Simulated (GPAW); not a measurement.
A run of GPAW 26.7.0 is set up as follows.

Contents of run.py:

```python
from ase import Atoms
from ase.eos import EquationOfState
from ase.io import Trajectory
from ase.units import GPa
from gpaw import GPAW, PW

atoms = Atoms(['S', 'S', 'S', 'S', 'Si', 'Si'],
              cell=[[-2.7796146958, 2.7796146958, 4.3369798791],
                    [2.7796146958, -2.7796146958, 4.3369798791],
                    [2.7796146958, 2.7796146958, -4.3369798791]],
              scaled_positions=[[0.65798887, 0.625, 0.53298887],
                                [0.375, 0.90798887, 0.03298887],
                                [0.875, 0.34201113, 0.96701113],
                                [0.09201113, 0.125, 0.46701113],
                                [0.0, 0.0, 0.0],
                                [0.75, 0.25, 0.5]],
              pbc=True)

traj = Trajectory('eos.traj', 'w')
volumes, energies = [], []
for x in [0.94, 0.96, 0.98, 1.0, 1.02, 1.04, 1.06]:
    a = atoms.copy()
    a.set_cell(atoms.cell * x**(1 / 3), scale_atoms=True)
    calc = GPAW(mode=PW(600),
                xc='LDA',
                kpts={'size': (5, 5, 5), 'gamma': True},
                occupations={'name': 'fermi-dirac', 'width': 0.05},
                nbands=30,
                convergence={'density': 1e-05, 'energy': 1e-05},
                maxiter=150,
                txt=f'eos-{x:.2f}.txt')
    a.calc = calc
    energies.append(a.get_potential_energy(force_consistent=True))
    volumes.append(a.get_volume())
    p = -a.get_stress()[:3].mean() / GPa
    calc.write(f'eos-{x:.2f}.gpw')
    traj.write(a)
    print(f'{x:.2f} {volumes[-1]:10.4f} A^3 {energies[-1]:14.6f} eV {p:9.3f} GPa', flush=True)

v0, e0, B = EquationOfState(volumes, energies, eos='birchmurnaghan').fit()
print(f'V0 = {v0:.4f} A^3, E0 = {e0:.6f} eV, B0 = {B / GPa:.2f} GPa')
```

Potentials or basis: the program's PAW data sets (release 1.2.1) made for this functional, pw.

The run is started by

```bash
$ OMP_NUM_THREADS=1 python run.py
```

Task: What does it give for the pressure derivative of the bulk modulus?

Result: 4.4.

Task: Predict the bulk modulus at fixed shape and positions.

Result: 82 GPa.

Energy against volume, from the lowest point:
```
volume (Å³/atom)  energy (meV/atom)
          20.999              11.92
          21.446               3.30
          21.892               0.00
          22.339               1.45
          22.786               7.17
          23.233              16.71
          23.679              29.67
```

Caveat: the cell was scaled at fixed shape and fractional positions, which overstates the stiffness of a crystal with free parameters, most of all of layers and chains.

Timing: the LDA equation of state behind this (6 atoms in its input) needed 13 min on one thread of AMD EPYC 7R43 (Zen 3). The host was shared with other jobs, which can slow a run.
